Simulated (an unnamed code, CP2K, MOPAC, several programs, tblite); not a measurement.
Energy against volume for a 10-atom cell of CsCdBr3 started from a crystallographic database, at fixed shape and fractional coordinates, computed by several methods (PBE and r2SCAN, where shown, with plane waves in the unnamed code); the cell shown is that of r2SCAN. With free coordinates or axes held, a curve is too stiff, and on another method's shape its minimum isn't the method's own volume. The symmetry is P6_3/mmc (No. 194, hexagonal); conventional cell a = 7.766 Å, c = 6.764 Å, 35.33 Å³ an atom. Cs has 12 Br at 3.88–4.07 Å; Cd has 6 Br at 2.79 Å; Br has 2 Cd at 2.79 Å and 4 Cs at 3.88–4.07 Å. Spin-unpolarised throughout; all numbers are computed. Energies count from each curve's lowest point; fits are third-order Birch-Murnaghan.

```cif
data_structure
_symmetry_space_group_name_H-M 'P 1'
_symmetry_Int_Tables_number 1
_cell_length_a 7.7661
_cell_length_b 7.7661
_cell_length_c 6.7644
_cell_angle_alpha 90.000
_cell_angle_beta 90.000
_cell_angle_gamma 120.000
_cell_volume 353.32
loop_
_atom_site_label
_atom_site_type_symbol
_atom_site_fract_x
_atom_site_fract_y
_atom_site_fract_z
_atom_site_occupancy
Cs1 Cs 0.66667 0.33333 0.25000 1
Cs2 Cs 0.33333 0.66667 0.75000 1
Cd1 Cd 0.00000 0.00000 0.00000 1
Cd2 Cd 0.00000 0.00000 0.50000 1
Br1 Br 0.16482 0.83518 0.25000 1
Br2 Br 0.32964 0.16482 0.75000 1
Br3 Br 0.16482 0.32964 0.25000 1
Br4 Br 0.83518 0.16482 0.75000 1
Br5 Br 0.67036 0.83518 0.25000 1
Br6 Br 0.83518 0.67036 0.75000 1
```

r2SCAN, on the shape of its own relaxed cell:
```
V (Å³/atom)  E (meV/atom)
     33.212         12.29
     34.272          2.85
     35.332          0.00
     36.392          2.68
     37.452          9.97
```
V₀ = 35.32 Å³ an atom and B₀ = 28 GPa.

PBE/SZV (CP2K), on the shape of the cell shown:
```csv
V (Å³/atom),E (meV/atom)
31.092,216.59
33.212,107.72
35.332,42.97
37.452,9.99
39.571,0.00
```
The lowest point is an end point, so the minimum isn't bracketed.

GFN2-xTB (tblite), on the shape of the cell shown, as a cluster of 80 atoms at the zone centre:
```csv
V (Å³/atom),E (meV/atom)
31.092,0.00
33.212,17.12
35.332,38.52
37.452,64.13
39.571,93.32
```
The lowest point is an end point, so the minimum isn't bracketed.

PBE/DZVP (CP2K), on the shape of the cell shown:

| V (Å³/atom) | E (meV/atom) |
| --- | --- |
| 31.092 | 107.48 |
| 33.212 | 41.27 |
| 35.332 | 8.67 |
| 37.452 | 0.00 |
| 39.571 | 8.38 |

V₀ = 37.35 Å³ an atom and B₀ = 23 GPa.

Question: PM7 (MOPAC), on the shape of the cell shown, as a cluster of 80 atoms at the zone centre, gives
```tsv
V (Å³/atom)	E (meV/atom)
31.092	69.47
33.212	5.98
35.332	0.00
37.452	32.41
39.571	91.25
```
What equilibrium volume and bulk modulus follow?

Answer: V₀ = 34.52 Å³ an atom and B₀ = 55 GPa.

Wall times, where recorded: r2SCAN single point in the unnamed code (5 runs, 10 atoms), 31 to 38 s each on 2 threads. They ran on Arm Neoverse V2. Each time covers all that its run computed. The hosts were shared with other jobs. The unnamed code was a development build.
